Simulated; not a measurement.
TiCo3: the effect of functional

TiCo3:

```
Co Ti
1.0
     3.52274    0.00000    0.00000
     0.00000    3.52274    0.00000
     0.00000    0.00000    3.52274
Co Ti
3 1
Direct
  0.50000 0.50000 0.00000
  0.50000 0.00000 0.50000
  0.00000 0.50000 0.50000
  0.00000 0.00000 0.00000
```

The cell isn't the ideal one: volume scaled by 0.96.

Alike in all runs:

* Program: an electronic-structure code
* Task: single point
* Potentials or basis: all-electron LAPW, scalar-relativistic
* Cutoff: 285 eV (chosen from the basis error)
* Basis error allowed: 0.002 eV/atom
* k mesh: 8 × 8 × 8
* Occupations: fermi-dirac, width 0.05 eV
* Spin: collinear spin, ferromagnetic start
* Starting moments: [2.0, 2.0, 2.0, 1.0] μB

```csv
functional,pressure (GPa),moment (μB)
LDA,?,?
PBEsol,1.0,0.63
r2SCAN,12.8,2.88
```

Question: What does the run with functional LDA give?

Answer: Pressure -7.1 GPa; moment 0.16 μB.

Caveats: the starting moments weren't kept.

Wall-clock times with 4 atoms in the input: LDA single point, 31 s; r2SCAN single point, 53 s; PBEsol single point, 79 s. They ran on 4 threads of Intel Xeon Platinum 8375C (Ice Lake). This isn't a like-for-like benchmark. The hosts were shared, and the program was a development build.
